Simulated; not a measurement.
## Structure relaxation of ZrPRu

The calculation used DFT PBE, scalar-relativistic, plane waves, PAW.

The start is a database structure of ZrPRu, space group Pnma (No. 62).

Input of the last, converged step (default PAW datasets):

```yaml
crystal:
  lattice:
    - [6.45151209, 0.0, 0.0]
    - [0.0, 3.88284096, 0.0]
    - [0.0, 0.0, 7.31373868]
  atoms:
    - { symbol: Zr, position: [0.52104925, 0.75, 0.31829143] }
    - { symbol: Zr, position: [0.97895075, 0.25, 0.81829143] }
    - { symbol: Zr, position: [0.02104925, 0.75, 0.18170857] }
    - { symbol: Zr, position: [0.47895075, 0.25, 0.68170857] }
    - { symbol: P, position: [0.72402085, 0.25, 0.12061058] }
    - { symbol: P, position: [0.22402085, 0.25, 0.37938942] }
    - { symbol: P, position: [0.27597915, 0.75, 0.87938942] }
    - { symbol: P, position: [0.77597915, 0.75, 0.62061058] }
    - { symbol: Ru, position: [0.34910665, 0.25, 0.0609926] }
    - { symbol: Ru, position: [0.84910665, 0.25, 0.4390074] }
    - { symbol: Ru, position: [0.15089335, 0.75, 0.5609926] }
    - { symbol: Ru, position: [0.65089335, 0.75, 0.9390074] }
basis:
  ecutwfc: 420
kpoints:
  mp_grid: { grid: [6, 10, 6] }
hamiltonian:
  xc: pbe
scf:
  occupations: { method: gaussian, width: 0.1 }
output:
  forces: true
  stress: true
  eigenvalues: true
relax:
  adjacent_minimum: "off"
  f_tol: 0.01
  max_steps: 80
  cell: { stress_tol: 0.05 }
```

Launched as:

```bash
dft run input.yaml --threads 1 --pin off --max-ram 2560MiB --backend cpu --events-out ev --progress --plain --runs-dir out
```

The run took 8.1 min on 1 thread of Arm Neoverse V2, on a shared host, peak memory 1.1 GiB.

The program printed at the end:

```
SCF converged after 8 iterations
Free energy (F): -43286.552695 eV
Harris-Foulkes:  -43286.552695 eV  (|F-HF|=1.46e-11)
Internal energy: -43286.512948 eV  (E = F + TS)
E sigma→0 (E₀):  -43286.532821 eV
Entropy (-TS):   -0.039747 eV (-3.312 meV/atom)
Fermi energy:    17.651642 eV
--- Per-component energies (eV) ---
  E_band       = -584.547991
  E_kinetic    = 3703.241463
  E_local      = -9200.106264  (includes V_loc(G=0)·N_el)
  E_nonlocal   = 1821.861901
  E_hartree    = 3157.804208
  E_xc         = -1670.677295
  E_vxc        = -1985.282000  (∫ρ·V_xc dr)
  E_paw        = -27937.479979  (= ΣΔE_a)
  E_vpaw       = -1239.870923  (= ΣTr[D̂ρ^β])
  E_aug_tail   = -0.000585  (compensation charges beyond the density's cutoff)
  E_ewald      = -13161.156395
  E_smearing   = -0.039747  (= −TS)
  E_closure    =  0.000000  (closes the sum)
  Σ components = -43286.552695   (vs F -43286.552695, Δ=0.00e0)
--- Forces (eV/Å), atoms counted from 1 ---
  atom   1  Zr     0.00002317     0.00000000    -0.00127372
  atom   2  Zr    -0.00002317     0.00000000    -0.00127372
  atom   3  Zr     0.00002317     0.00000000     0.00127372
  atom   4  Zr    -0.00002317     0.00000000     0.00127372
  atom   5  P     -0.00114321     0.00000000    -0.00320771
  atom   6  P     -0.00114321     0.00000000     0.00320771
  atom   7  P      0.00114321     0.00000000     0.00320771
  atom   8  P      0.00114321     0.00000000    -0.00320771
  atom   9  Ru     0.00022781     0.00000000     0.00154883
  atom  10  Ru     0.00022781     0.00000000    -0.00154883
  atom  11  Ru    -0.00022781     0.00000000     0.00154883
  atom  12  Ru    -0.00022781     0.00000000    -0.00154883
  max |Σ_I F_I| component: 1.73e-17 eV/Å
--- Stress (GPa, compression-positive) ---
        0.014608       0.000000       0.000000
        0.000000      -0.033630       0.000000
        0.000000       0.000000       0.016623
  P = ⅓ Tr σ = -0.0008 GPa (-0.008 kbar)
--- Relaxed structure (5 steps of the walk, 4 accepted, 1 SCFs on fresh bases) ---
  F+E_penalty+E_count = -43286.55269461 eV   max|allowed force component| = 3.208e-3 eV/Å   (the final SCF, on the basis selected at the relaxed cell)
  cell:  # Å, volume = 184.8199 Å³
    - [6.461180, 0.0, 0.0]
    - [0.0, 3.888915, 0.0]
    - [0.0, 0.0, 7.355437]
  atoms:
    - { symbol: Zr, position: [0.522020, 0.75, 0.318772] }
    - { symbol: Zr, position: [0.977980, 0.250000, 0.818772] }
    - { symbol: Zr, position: [0.022020, 0.75, 0.181228] }
    - { symbol: Zr, position: [0.477980, 0.250000, 0.681228] }
    - { symbol: P, position: [0.724652, 0.250000, 0.121473] }
    - { symbol: P, position: [0.224652, 0.250000, 0.378527] }
    - { symbol: P, position: [0.275348, 0.75, 0.878527] }
    - { symbol: P, position: [0.775348, 0.75, 0.621473] }
    - { symbol: Ru, position: [0.349217, 0.250000, 0.060461] }
    - { symbol: Ru, position: [0.849217, 0.250000, 0.439539] }
    - { symbol: Ru, position: [0.150783, 0.75, 0.560461] }
    - { symbol: Ru, position: [0.650783, 0.75, 0.939539] }
```

Total energies depend on the potentials used, so only differences within one code and one set of settings carry meaning.

The result has space group Pnma (No. 62). Zr has 5 P at 2.76–2.77 Å and 6 Ru at 2.91–3.01 Å (next Zr at 3.31 Å); around P lie 4 Ru at 2.41–2.47 Å and 5 Zr at 2.76–2.77 Å; Ru has 4 P at 2.41–2.47 Å, 2 Ru at 2.89 Å and 6 Zr at 2.91–3.01 Å.

Against the elements it lies at -1.14 eV/atom. The zero of energy is the elements' standard structures at the same level; no fitted shifts are applied.

For metals, differences of a few meV/atom aren't resolved.

Symmetry constrained the relaxation, so the result can be a saddle point.